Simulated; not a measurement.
# MgBr2: equation of state with LDA

MgBr2:

```xyz
3
Lattice="3.8100 0.0000 0.0000 -1.9050 3.2996 0.0000 0.0000 0.0000 6.2600" Properties=species:S:1:pos:R:3 pbc="T T T"
Br    1.9050    1.0999    4.6950
Br    0.0000    2.1997    1.5650
Mg    0.0000    0.0000    0.0000
```

- Program: an electronic-structure code
- Task: equation of state
- Functional: LDA
- Potentials or basis: all-electron LAPW, scalar-relativistic
- Basis error allowed: 0.002 eV/atom
- k mesh: 8 × 8 × 5
- Occupations: fermi-dirac, width 0.05 eV
- Spin: no spin polarisation

```yaml
Equilibrium_volume: "24.55 Å³/atom (rough: see the caveat)"
Bulk_modulus_at_fixed_shape_and_positions: 46 GPa (rough)
```

Energy against volume, from the lowest point:
```
volume (Å³/atom)  energy (meV/atom)
          24.658               0.00
          25.183               2.19
          25.707               7.15
          26.232              14.62
          26.757              24.29
          27.281              35.94
          27.806              49.34
```

All runs of the series together: 51 s on 2 threads of Arm Neoverse V1, on a shared host.

Caveat: the minimum lies near or beyond the end of the volumes run; the cell was scaled at fixed shape and fractional positions, which overstates the stiffness of a crystal with free parameters, most of all of layers and chains.
